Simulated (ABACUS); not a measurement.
Runs of ABACUS 3.10.1 on HgF2. Symmetry: Fm-3m, No. 225, cubic system. Conventional cell: a = 5.540 Å, b = 5.540 Å, c = 5.540 Å, α = 90.00°, β = 90.00°, γ = 90.00°. Around Hg (site symmetry m-3m) lie 8 F at 2.40 Å. F (site symmetry -43m) is surrounded by 4 Hg at 2.40 Å. 

```tsv
task	level	potentials or basis	cell	k mesh	cutoff (eV)	symmetry key	max steps of the relaxation	force threshold	optimiser	stress threshold	mesh quality	gap on the mesh (eV)	pressure (GPa)	V0 of scaled cells (Å³/atom)	B0 (GPa)
single point	PBEsol	PseudoDojo NC SR 0.4.1 PBEsol standard, plane waves	atoms moved at random, drawn with an rms of 0.05 Å	8 × 8 × 8	1143	1	-	-	-	-	not flagged	0.77	0.0	-	-
single point	PBEsol	PseudoDojo NC SR 0.4.1 PBEsol standard, plane waves	as given	8 × 8 × 8	1143	1	-	-	-	-	not flagged	0.80	(b)	-	-
equation of state	PBEsol	PseudoDojo NC SR 0.4.1 PBEsol standard, plane waves	as given	8 × 8 × 8	1143	1	-	-	-	-	not flagged	-	-	14.11	102
relaxation of cell and atoms	PBE	PseudoDojo NC SR 0.5 PBE standard, plane waves	relaxed	6 × 6 × 6	1143	1	60	0.005 eV/Å	cg	0.5 kbar	not flagged	0.93	0.0	-	-
single point	r2SCAN	SG15 ONCV 1.2 PBE, plane waves	as given	5 × 5 × 5	1320	1	-	-	-	-	not flagged	(a)	-0.3	-	-
equation of state	LDA	PseudoDojo NC SR 0.4.1 LDA standard, plane waves	as given	6 × 6 × 6	1143	1	-	-	-	-	not flagged	-	-	13.48	121
```

Alike in all rows: no spin polarisation; smearing fermi-dirac 0.05 eV.

**Question.** Estimate the missing entries.

**Answer.** (a) 1.33; (b) -0.4.

Caveats: spin-orbit coupling is left out, which moves the levels of the heavy elements (some runs); the shape was held while the volume relaxed (some runs); the potentials were made for another functional, which shifts forces and pressure (some runs).

A k mesh can miss the band edges, and the runs leave out spin-orbit coupling on Hg.

Wall-clock times with 3 atoms in the input: LDA equation of state, 19 s; PBE cell relaxation, 24 s; r2SCAN band structure, 32 s; PBEsol single point (2 runs), 7.8 to 71 s each; PBEsol equation of state, 54 s. They ran on 4 MPI ranks of Intel Xeon 6975P-C (Granite Rapids) or Intel Xeon Platinum 8259CL (Skylake/Cascade Lake). Launch command of the longest: `OMP_NUM_THREADS=1 mpirun -np 4 abacus > log`. This isn't a like-for-like benchmark. The hosts were shared with other jobs, which can slow a run.
